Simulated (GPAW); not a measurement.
The system is SnSe2.

```xyz
3
Lattice="3.8110 0.0000 0.0000 -1.9055 3.3004 0.0000 0.0000 0.0000 6.1360" Properties=species:S:1:pos:R:3 pbc="T T T"
Sn    0.0000    0.0000    0.0000
Se    1.9055    1.1001    4.6081
Se    0.0000    2.2003    1.5279
```

```yaml
Program: GPAW 26.7.0
Task: relaxation of cell and atoms
Functional: RPBE
Potentials_or_basis: the program's PAW data sets (release 1.2.1) made for this functional
Cutoff: 600 eV
Basis: pw
k_mesh: 6 × 6 × 3
Occupations: fermi-dirac, width 0.05 eV
Spin: no spin polarisation
```

At the start: pressure 7.2 GPa; volume 25.73 Å³/atom.

**Question.** How do energy, volume and symmetry change on relaxing?

**Answer.** Over 16 steps the energy falls by 93.3 meV/atom and the volume is 35.97 Å³/atom (+39.8 %); space group P-3m1 (No. 164, to 0.05 Å).

Step by step:
| step | energy change (eV) | largest force (eV/Å) | pressure (GPa) | volume (Å³) |
| --- | --- | --- | --- | --- |
| 1 | 0.0000 | 0.7824 | 7.24 | 77.18 |
| 2 | -0.0659 | 0.4904 | 5.45 | 78.47 |
| 3 | -0.1531 | 0.2102 | 1.23 | 82.39 |
| 4 | -0.1579 | 0.2818 | 0.69 | 83.17 |
| 5 | -0.1660 | 0.3362 | 0.00 | 84.57 |
| 6 | -0.1774 | 0.3192 | -0.59 | 86.52 |
| 7 | -0.1897 | 0.1967 | -0.77 | 88.58 |
| 8 | -0.1970 | 0.0412 | -0.49 | 89.57 |
| 9 | -0.2012 | 0.0641 | -0.11 | 89.73 |
| 10 | -0.2069 | 0.1611 | 0.35 | 89.80 |
| 11 | -0.2180 | 0.2589 | 0.94 | 90.27 |
| 12 | -0.2366 | 0.2969 | 1.41 | 91.98 |
| 13 | -0.2585 | 0.1903 | 1.25 | 95.61 |
| 14 | -0.2735 | 0.0473 | 0.57 | 100.70 |
| 15 | -0.2790 | 0.0089 | 0.14 | 105.26 |
| 16 | -0.2800 | 0.0051 | 0.01 | 107.91 |

Final structure:
```cif
data_structure
_symmetry_space_group_name_H-M 'P 1'
_symmetry_Int_Tables_number 1
_cell_length_a 3.9128
_cell_length_b 3.9128
_cell_length_c 8.1390
_cell_angle_alpha 90.000
_cell_angle_beta 90.000
_cell_angle_gamma 120.000
_cell_volume 107.91
loop_
_atom_site_label
_atom_site_type_symbol
_atom_site_fract_x
_atom_site_fract_y
_atom_site_fract_z
_atom_site_occupancy
Sn1 Sn 0.00000 0.00000 0.00000 1
Se1 Se 0.66667 0.33333 0.80427 1
Se2 Se 0.33333 0.66667 0.19573 1
```

Caveat: the real-space grid changes only in steps as the cell moves; the volume moved by over 15 % at a fixed basis, so the end points are rough; this functional lacks dispersion, which binds the layers, so the pressure and a relaxed spacing across them are unreliable, and here the layers came unbound; the volume moved by +40 % from the deposited cell, more than functionals usually miss.

The RPBE cell relaxation behind this (3 atoms in its input) took 7.3 min of wall time on one thread of Arm Neoverse V1. The host was shared with other jobs, which can slow a run.
